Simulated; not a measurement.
# YN under changes of volume

One of the cells (14.500 Å³/atom); the others are scaled copies at fixed shape and fractional positions:

```xyz
2
Lattice="0.0000 2.4385 2.4385 2.4385 0.0000 2.4385 2.4385 2.4385 0.0000" Properties=species:S:1:pos:R:3 pbc="T T T"
Y     0.0000    0.0000    0.0000
N     2.4385    2.4385    2.4385
```

```yaml
Program: an electronic-structure code
Functional: PBEsol
Potentials_or_basis: all-electron LAPW, scalar-relativistic
Cutoff: 265 eV (chosen from the basis error)
Basis_error_allowed: 0.0005 eV/atom
k_mesh: 9 × 9 × 9
Occupations: fermi-dirac, width 0.05 eV
Spin: no spin polarisation
```

```tsv
volume (Å³/atom)	energy over the lowest point (meV/atom)	pressure (GPa)
13.630	18.91	9.4
13.920	5.83	5.1
14.210	0.00	1.3
14.500	0.70	-2.1
14.790	?	?
15.080	19.16	-7.9
15.370	35.79	-10.4
```

Q: What does the run at 14.790 Å³/atom give?

A: Energy over the lowest point 7.28 meV/atom; pressure -5.2 GPa.

Worked out: A Birch-Murnaghan fit of order 3 (a polynomial in V^(-2/3)) to the other rows has its minimum at 14.32 Å³/atom with B0 = V·E''(V) = 171 GPa and B' = 4.2. It gives 7.28 meV/atom at 14.790 Å³/atom, against the run's 7.28, and -dE/dV = -5.1 GPa, against -5.2.

Energies are extrapolated to zero smearing.

Run times: 7 timed runs behind this (PBEsol single point; inputs of 2 atoms) took 6.7 to 7.5 s of wall time each (median 7 s), on one thread of Arm Neoverse V2. Launch command: `dft run input.yaml --threads 1 --pin off --max-ram 3072MiB --backend cpu --events-out ev --progress --plain --runs-dir out`. The hosts were shared, so the times are rough. The program was a development build.
